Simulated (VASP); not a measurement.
# K (Im-3m) in VASP: equation of state

How stiff is K in PBE, and what volume does it want? The cell is scaled to several volumes.

All numbers are computed with VASP 6.6.1; they aren't measurements. Logs are shortened: lines on timing, memory, paths and dates and some standing lists are left out, and cuts for length are marked.

### 1 The crystal as given

Symmetry: Im-3m, No. 229, cubic system. The conventional cell has a = 5.395 Å, b = 5.395 Å, c = 5.395 Å, α = 90.00°, β = 90.00°, γ = 90.00°.

### 2 Equation of state, PBE, 73.81 Å³/atom (volume scaled by 0.94)

The input, INCAR:

```
  ALGO = Normal
  EDIFF = 1E-7
  ENCUT = 520
  GGA = PE
  ISIF = 2
  ISMEAR = -1
  LASPH = T
  LCHARG = F
  LREAL = F
  LWAVE = F
  NBANDS = 10
  NELM = 80
  PREC = Accurate
  SIGMA = 0.05
```

The input, KPOINTS:

```
k-points
0
Gamma
  7 7 7
```

The input, POSCAR:

```
K
1.0
   -2.6424908504      2.6424908504      2.6424908504
    2.6424908504     -2.6424908504      2.6424908504
    2.6424908504      2.6424908504     -2.6424908504
K
1
Direct
    0.0000000000      0.0000000000      0.0000000000
```

Potentials or basis: VASP PAW PBE potentials, release 64 (K_sv).

Command:

```sh
> cat potpaw_PBE.64/K_sv/POTCAR > POTCAR
> mpirun -np 1 vasp_std > vasp.out
```

OUTCAR:

```text
EDIFF = 1E-7
   ENCUT = 520
   GGA = PE
   ISIF = 2
   ISMEAR = -1
   LASPH = T
   LREAL = F
   NELM = 80
   PREC = Accurate

 ion  position               nearest neighbor table
   1  0.000  0.000  0.000-

  LATTYP: Found a body centered cubic cell.
 ALAT       =     5.2849817008

  Lattice vectors:

 A1 = (  -2.6424908504,   2.6424908504,   2.6424908504)
 A2 = (   2.6424908504,  -2.6424908504,   2.6424908504)
 A3 = (   2.6424908504,   2.6424908504,  -2.6424908504)

Analysis of symmetry for initial positions (statically):
=====================================================================
 Subroutine PRICEL returns:
 Original cell was already a primitive cell.

 Routine SETGRP: Setting up the symmetry group for a
 body centered cubic supercell.

 Subroutine GETGRP returns: Found 48 space group operations
 (whereof 48 operations were pure point group operations)
 out of a pool of 48 trial point group operations.

The static configuration has the point symmetry O_h .

Analysis of symmetry for dynamics (positions and initial velocities):
=====================================================================
 Subroutine PRICEL returns:
 Original cell was already a primitive cell.

 Routine SETGRP: Setting up the symmetry group for a
 body centered cubic supercell.

 Subroutine GETGRP returns: Found 48 space group operations
 (whereof 48 operations were pure point group operations)
 out of a pool of 48 trial point group operations.

The dynamic configuration has the point symmetry O_h .

 Subroutine INISYM returns: Found 48 space group operations
 (whereof 48 operations are pure point group operations),
 and found     1 'primitive' translations

----------------------------------------------------------------------------------------

                                     Primitive cell

  volume of cell :      73.8075

  direct lattice vectors                    reciprocal lattice vectors
    -2.642490850  2.642490850  2.642490850     0.000000000  0.189215414  0.189215414
     2.642490850 -2.642490850  2.642490850     0.189215414  0.000000000  0.189215414
     2.642490850  2.642490850 -2.642490850     0.189215414  0.189215414  0.000000000

  length of vectors
     4.576928411  4.576928411  4.576928411     0.267591005  0.267591005  0.267591005

  position of ions in fractional coordinates (direct lattice)
     0.000000000  0.000000000  0.000000000

  ion indices of the primitive-cell ions
   primitive index   ion index
                 1           1

----------------------------------------------------------------------------------------

 KPOINTS: k-points

Automatic generation of k-mesh.
 Grid dimensions read from file:
 generate k-points for:    7    7    7

 Generating k-lattice:

  Cartesian coordinates                     Fractional coordinates (reciprocal lattice)
     0.000000000  0.027030773  0.027030773     0.142857143  0.000000000  0.000000000
     0.027030773  0.000000000  0.027030773     0.000000000  0.142857143  0.000000000
     0.027030773  0.027030773  0.000000000     0.000000000  0.000000000  0.142857143

  Length of vectors
     0.038227286  0.038227286  0.038227286

  Shift w.r.t. Gamma in fractional coordinates (k-lattice)
     0.000000000  0.000000000  0.000000000

 Subroutine IBZKPT returns following result:
 ===========================================

 Found     20 irreducible k-points:

 Following reciprocal coordinates:
            Coordinates               Weight
  0.000000  0.000000  0.000000      1.000000
  0.142857  0.000000  0.000000     12.000000
  0.285714  0.000000  0.000000     12.000000
  0.428571  0.000000  0.000000     12.000000
  0.142857  0.142857  0.000000     24.000000
  0.285714  0.142857  0.000000     48.000000
[... 12 lines left out ...]
 -0.428571 -0.428571  0.285714      8.000000
 -0.428571  0.428571  0.428571      6.000000
   k-points           NKPTS =     20   k-points in BZ     NKDIM =     20   number of bands    NBANDS=     10
   number of dos      NEDOS =    301   number of ions     NIONS =      1
   total plane-waves  NPLWV =  46656
   dimension x,y,z NGX =    36 NGY =   36 NGZ =   36
   dimension x,y,z NGXF=    72 NGYF=   72 NGZF=   72
   ions per type =               1
   NGX,Y,Z   is equivalent  to a cutoff of  13.08, 13.08, 13.08 a.u.
   NGXF,Y,Z  is equivalent  to a cutoff of  26.15, 26.15, 26.15 a.u.
 SYSTEM =  unknown system
   PREC   = accura    normal or accurate (medium, high low for compatibility)
   ISTART =      0    job   : 0-new  1-cont  2-samecut
   ICHARG =      2    charge: 1-file 2-atom 10-const
   ISPIN  =      1    spin polarized calculation?
   LNONCOLLINEAR =      F non collinear calculations
   LSORBIT =      F    spin-orbit coupling
   LASPH  =      T    aspherical Exc in radial PAW
   ENCUT  =  520.0 eV  38.22 Ry    6.18 a.u.   8.51  8.51  8.51*2*pi/ulx,y,z
   NELM   =     80;   NELMIN=  2; NELMDL= -5     # of ELM steps
   EDIFF  = 0.1E-06   stopping-criterion for ELM
   LREAL  =      F    real-space projection
   EDIFFG = 0.1E-05   stopping-criterion for IOM
   NSW    =      0    number of steps for IOM
   IBRION =     -1    ionic relax: 0-MD 1-quasi-New 2-CG
   NFREE  =      0    steps in history (QN), initial steepest desc. (CG)
   ISIF   =      2    stress and relaxation
   ISYM   =      2    0-nonsym 1-usesym 2-fastsym
   POTIM  = 0.5000    time-step for ionic-motion
   TEBEG  =    0.0;   TEEND  =   0.0 temperature during run
   PSTRESS=    0.0 pullay stress
   NELECT =       9.0000    total number of electrons
   NUPDOWN=      -1.0000    fix difference up-down
   EMIN   =  10.00;   EMAX   =-10.00  energy-range for DOS
   EFERMI =   0.00;   METHOD = LEGACY
   ISMEAR =    -1;   SIGMA  =   0.05  broadening in eV -4-tet -1-fermi 0-gaus
   EFERMI_NEDOS =   21; number of points for ismear=-14 and -15
   IALGO  =     38    algorithm
   IMIX   =      4    mixing-type and parameters
     AMIX     =   0.40;   BMIX     =  1.00
     AMIX_MAG =   1.60;   BMIX_MAG =  1.00
  volume/ion in A,a.u.               =      73.81       498.08
  Fermi-wavevector in a.u.,A,eV,Ry     =   0.811812  1.534102  8.966768  0.659039
  Thomas-Fermi vector in A             =   1.921240
   LORBIT       =      0    0 simple, 1 ext, 2 COOP (PROOUT), +10 PAW based schemes
   GGA     = PE    functional components
   LHFCALC =     F    Hartree Fock is set to
   AEXX    =    0.0000 exact exchange contribution
   IVDW    =     0    specifies the selected vdW correction
   LEPSILON=     F    determine dielectric tensor
   LRPA    =     F    only Hartree local field effects (RPA)
 non-spin polarized calculation
  energy-cutoff  :      520.00
  volume of cell :       73.81
 maximum number of plane-waves:      2002
 NGX is ok and might be reduce to    36
   NGX = 17   NGY = 17   NGZ = 17

 number of electron       9.0000001 magnetization

 Free energy of the ion-electron system (eV)
  ---------------------------------------------------
  ext. energy  EPLUGINS =         0.00000000
  ---------------------------------------------------
  free energy    TOTEN  =        -1.05233185 eV

  energy without entropy =       -1.04535624  energy(sigma->0) =       -1.04884405

 E-fermi :  -0.1361     XC(G=0):  -5.6428

 val. band max:       -0.2030605699   @ k =  -0.2857   0.4286   0.1429
 cond. band min:      -0.0027130705   @ k =  -0.4286   0.4286   0.1429
 fundamental gap:      0.2003474994
 Fermi energy:        -0.1361267748

 k-point     1 :       0.0000    0.0000    0.0000
  band No.  band energies     occupation
      1     -32.2616      2.00000
      2     -15.7114      2.00000
      3     -15.7114      2.00000
      4     -15.7114      2.00000
      5      -2.2788      2.00000
      6       4.1636      0.00000
      7       4.1636      0.00000
      8       4.1636      0.00000
      9       5.0700      0.00000
     10       5.0700      0.00000

 k-point     2 :       0.1429    0.0000    0.0000
  band No.  band energies     occupation
      1     -32.2608      2.00000
      2     -15.7242      2.00000
      3     -15.7157      2.00000
      4     -15.7114      2.00000
      5      -2.0274      2.00000
      6       3.7100      0.00000
      7       3.8688      0.00000
      8       4.3636      0.00000
      9       4.8266      0.00000
     10       5.0188      0.00000

 k-point     3 :       0.2857    0.0000    0.0000
  band No.  band energies     occupation
      1     -32.2591      2.00000
      2     -15.7524      2.00000
      3     -15.7252      2.00000
      4     -15.7114      2.00000
      5      -1.3058      2.00000
      6       2.4748      0.00000
      7       3.3788      0.00000
      8       4.9134      0.00000
      9       4.9464      0.00000
     10       5.0541      0.00000

 k-point     4 :       0.4286    0.0000    0.0000
  band No.  band energies     occupation
      1     -32.2578      2.00000
      2     -15.7748      2.00000
      3     -15.7329      2.00000
      4     -15.7113      2.00000
      5      -0.2145      1.65478
      6       1.1233      0.00000
      7       3.0766      0.00000
      8       4.7842      0.00000
      9       5.3801      0.00000
     10       5.8593      0.00000

 k-point     5 :       0.1429    0.1429    0.0000
  band No.  band energies     occupation
      1     -32.2596      2.00000
      2     -15.7435      2.00000
      3     -15.7207      2.00000
      4     -15.7144      2.00000
      5      -1.5403      2.00000
      6       3.0112      0.00000
      7       3.3111      0.00000
      8       4.6794      0.00000
      9       4.6848      0.00000
     10       5.3036      0.00000

 k-point     6 :       0.2857    0.1429    0.0000
  band No.  band energies     occupation
      1     -32.2581      2.00000
      2     -15.7648      2.00000
      3     -15.7321      2.00000
      4     -15.7155      2.00000
      5      -0.6283      1.99989
      6       1.8753      0.00000
      7       2.8320      0.00000
      8       4.6565      0.00000
      9       5.0829      0.00000
     10       5.5236      0.00000
[... 131 lines left out ...]
 k-point    17 :      -0.2857    0.2857    0.2857
  band No.  band energies     occupation
      1     -32.2570      2.00000
      2     -15.7507      2.00000
      3     -15.7402      2.00000
      4     -15.7402      2.00000
      5      -0.4143      1.99237
      6       2.4285      0.00000
      7       3.3283      0.00000
      8       3.3283      0.00000
      9       4.4567      0.00000
     10       5.2461      0.00000

 k-point    18 :      -0.4286    0.4286    0.2857
  band No.  band energies     occupation
      1     -32.2558      2.00000
      2     -15.7643      2.00000
      3     -15.7485      2.00000
      4     -15.7414      2.00000
      5       0.5562      0.00000
      6       1.6271      0.00000
      7       3.0459      0.00000
      8       3.2425      0.00000
      9       4.2730      0.00000
     10       5.8710      0.00000

 k-point    19 :      -0.4286   -0.4286    0.2857
  band No.  band energies     occupation
      1     -32.2552      2.00000
      2     -15.7604      2.00000
      3     -15.7604      2.00000
      4     -15.7436      2.00000
      5       1.3190      0.00000
      6       1.3190      0.00000
      7       2.3773      0.00000
      8       3.8845      0.00000
      9       3.8845      0.00000
     10       5.7038      0.00000

 k-point    20 :      -0.4286    0.4286    0.4286
  band No.  band energies     occupation
      1     -32.2547      2.00000
      2     -15.7592      2.00000
      3     -15.7571      2.00000
      4     -15.7571      2.00000
      5       1.2348      0.00000
      6       1.6464      0.00000
      7       3.3177      0.00000
      8       3.3177      0.00000
      9       3.3327      0.00000
     10       5.9044      0.00000

------------------------ aborting loop because EDIFF is reached ----------------------------------------

  FORCE on cell =-STRESS in cart. coord.  units (eV):
  Direction    XX          YY          ZZ          XY          YZ          ZX
  --------------------------------------------------------------------------------------
  -------------------------------------------------------------------------------------
  Total       -0.0084237     -0.0084237     -0.0084237      0.0000000      0.0000000     -0.0000000
  in kB       -0.1828577     -0.1828577     -0.1828577      0.0000000      0.0000000     -0.0000000
  external PRESSURE =      -0.1828577 kB  Pullay stress =       0.0000000 kB

 VOLUME and BASIS-vectors are now :
 -----------------------------------------------------------------------------
  energy-cutoff  :      520.00
  volume of cell :       73.81
      direct lattice vectors                 reciprocal lattice vectors
    -2.642490850  2.642490850  2.642490850     0.000000000  0.189215414  0.189215414
     2.642490850 -2.642490850  2.642490850     0.189215414  0.000000000  0.189215414
     2.642490850  2.642490850 -2.642490850     0.189215414  0.189215414  0.000000000

 POSITION                                       TOTAL-FORCE (eV/Angst)
 -----------------------------------------------------------------------------------
      0.00000      0.00000      0.00000        -0.000000      0.000000      0.000000
 -----------------------------------------------------------------------------------
    total drift:                               -0.000000      0.000000      0.000000

  FREE ENERGIE OF THE ION-ELECTRON SYSTEM (eV)
  ---------------------------------------------------
  free  energy   TOTEN  =        -1.0523318470 eV

  energy  without entropy=       -1.0453562448  energy(sigma->0) =       -1.04884405
```

Wall time 13 s (1 thread of Intel Xeon Platinum 8488C (Sapphire Rapids), shared host); peak memory 0.19 GiB.

Results:

| Property | Result |
| --- | --- |
| Free energy | -1.0523 eV |
| Pressure | 0.0 GPa |
| Band gap on the k mesh | none (metal or under the smearing width) |

### 3 Equation of state, PBE, 75.38 Å³/atom (volume scaled by 0.96)

The input, INCAR:

```
ALGO = Normal ; EDIFF = 1E-7
ENCUT = 520 ; GGA = PE
ISIF = 2 ; ISMEAR = -1
LASPH = True ; LCHARG = False
LREAL = False ; LWAVE = False
NBANDS = 10 ; NELM = 100
PREC = Accurate ; SIGMA = 0.05
```

KPOINTS is that of step 2.

The input, POSCAR:

```
K
1.0
   -2.6611005540      2.6611005540      2.6611005540
    2.6611005540     -2.6611005540      2.6611005540
    2.6611005540      2.6611005540     -2.6611005540
K
1
Direct
    0.0000000000      0.0000000000      0.0000000000
```

Potentials or basis: VASP PAW PBE potentials, release 64 (K_sv).

Command:

```sh
> cat potpaw_PBE.64/K_sv/POTCAR > POTCAR
> mpirun -np 1 vasp_std > vasp.out
```

It took 12 s on 1 thread of Intel Xeon Platinum 8488C (Sapphire Rapids), shared host; peak memory 0.19 GiB.

Results (log left out):

| Item | Value |
| --- | --- |
| Free energy | -1.0519 eV |
| Pressure | -0.1 GPa |
| Band gap on the k mesh | none (metal or under the smearing width) |

### 4 Equation of state, PBE, 76.95 Å³/atom (volume scaled by 0.98)

The input, INCAR:

```
SYSTEM = K
  PREC = Accurate
  ENCUT = 520
  EDIFF = 1E-7
  ISMEAR = -1
  SIGMA = 0.05
  LREAL = .False.
  LASPH = .True.
  NELM = 60
  ALGO = Normal
  ISIF = 2
  LWAVE = .False.
  LCHARG = .False.
  GGA = PE
  NBANDS = 10
```

The input, KPOINTS:

```
regular mesh
0
Gamma
  7 7 7
  0 0 0
```

The input, POSCAR:

```
K
1.0
   -2.6794535516      2.6794535516      2.6794535516
    2.6794535516     -2.6794535516      2.6794535516
    2.6794535516      2.6794535516     -2.6794535516
K
1
Direct
    0.0000000000      0.0000000000      0.0000000000
```

Command:

```sh
> cat potpaw_PBE.64/K_sv/POTCAR > POTCAR
> mpirun -np 1 vasp_std > vasp.out
```

It took 13 s on 1 thread of Intel Xeon Platinum 8488C (Sapphire Rapids), shared host; peak memory 0.19 GiB.

The run converged. Its results:

* Free energy: -1.0509 eV
* Pressure: -0.2 GPa
* Band gap on the k mesh: none (metal or under the smearing width)

### 5 Equation of state, PBE, 80.09 Å³/atom (volume scaled by 1.02)

The input, INCAR:

```
SYSTEM = K
ALGO     = Normal         ! electronic algorithm
EDIFF    = 1E-7           ! SCF threshold, eV
ENCUT    = 520            ! plane-wave cutoff, eV
GGA      = PE             ! functional
ISIF     = 2              ! what is computed and relaxed
ISMEAR   = -1             ! smearing method
LASPH    = .True.         ! aspherical terms in the spheres
LCHARG   = .False.        ! write CHGCAR
LREAL    = .False.        ! projectors in reciprocal space
LWAVE    = .False.        ! write WAVECAR
NBANDS   = 10             ! bands
NELM     = 80             ! most SCF steps
PREC     = Accurate       ! precision mode
SIGMA    = 0.05           ! smearing width, eV
```

The input, KPOINTS:

```
k-points
0
Gamma
  7 7 7
  0 0 0
```

The input, POSCAR:

```
K
1.0
   -2.7154236633      2.7154236633      2.7154236633
    2.7154236633     -2.7154236633      2.7154236633
    2.7154236633      2.7154236633     -2.7154236633
K
1
Direct
    0.0000000000      0.0000000000      0.0000000000
```

Command:

```sh
> cat potpaw_PBE.64/K_sv/POTCAR > POTCAR
> mpirun -np 1 vasp_std > vasp.out
```

Run time: 13 s. Hardware: 1 thread of Intel Xeon Platinum 8488C (Sapphire Rapids), shared host; peak memory 0.19 GiB.

The run converged. Its results:

```yaml
Free_energy: -1.0470 eV
Pressure: -0.3 GPa
Band_gap_on_the_k_mesh: none (metal or under the smearing width)
```

### 6 Equation of state, PBE, 81.66 Å³/atom (volume scaled by 1.04)

The input, INCAR:

```
SYSTEM = K
  PREC = Accurate
  ENCUT = 520
  EDIFF = 1E-7
  ISMEAR = -1
  SIGMA = 0.05
  LREAL = .False.
  LASPH = .True.
  NELM = 100
  ALGO = Normal
  ISIF = 2
  LWAVE = .False.
  LCHARG = .False.
  GGA = PE
  NBANDS = 10
```

The input, KPOINTS:

```
regular mesh
0
Gamma
  7 7 7
  0 0 0
```

The input, POSCAR:

```
K
1.0
   -2.7330567785      2.7330567785      2.7330567785
    2.7330567785     -2.7330567785      2.7330567785
    2.7330567785      2.7330567785     -2.7330567785
K
1
Direct
    0.0000000000      0.0000000000      0.0000000000
```

Potentials or basis: VASP PAW PBE potentials, release 64 (K_sv).

Command:

```sh
> cat potpaw_PBE.64/K_sv/POTCAR > POTCAR
> mpirun -np 1 vasp_std > vasp.out
```

It took 13 s on 1 thread of Intel Xeon Platinum 8488C (Sapphire Rapids), shared host; peak memory 0.19 GiB.

Results (log left out):

| Property | Result |
| --- | --- |
| Free energy | -1.0442 eV |
| Pressure | -0.3 GPa |
| Band gap on the k mesh | none (metal or under the smearing width) |

### 7 Equation of state, PBE, 83.23 Å³/atom (volume scaled by 1.06)

The input, INCAR:

```
PREC = Accurate
ENCUT = 520
EDIFF = 1E-7
ISMEAR = -1
SIGMA = 0.05
LREAL = False
LASPH = True
NELM = 60
ALGO = Normal
ISIF = 2
LWAVE = False
LCHARG = False
GGA = PE
NBANDS = 10
```

The input, KPOINTS:

```
regular mesh
0
Gamma
  7 7 7
```

The input, POSCAR:

```
K
1.0
   -2.7504652529      2.7504652529      2.7504652529
    2.7504652529     -2.7504652529      2.7504652529
    2.7504652529      2.7504652529     -2.7504652529
K
1
Direct
    0.0000000000      0.0000000000      0.0000000000
```

Command:

```sh
> cat potpaw_PBE.64/K_sv/POTCAR > POTCAR
> mpirun -np 1 vasp_std > vasp.out
```

Run time: 12 s. Hardware: 1 thread of Intel Xeon Platinum 8488C (Sapphire Rapids), shared host; peak memory 0.19 GiB.

Results (log left out):

- Free energy: -1.0411 eV
- Pressure: -0.4 GPa
- Band gap on the k mesh: none (metal or under the smearing width)

### 8 Equation of state, PBE

This step only gathers the single runs of the series.

What came out:

```yaml
Equilibrium_volume: "73.71 Å³/atom (rough: see the caveat)"
Bulk_modulus: 3.6 GPa (rough)
```

Energy against volume, from the lowest point:
| volume (Å³/atom) | energy (meV/atom) |
| --- | --- |
| 73.807 | 0.00 |
| 75.378 | 0.40 |
| 76.948 | 1.48 |
| 78.519 | 3.16 |
| 80.089 | 5.38 |
| 81.659 | 8.10 |
| 83.230 | 11.27 |

Caveat: the minimum lies near or beyond the end of the volumes run.
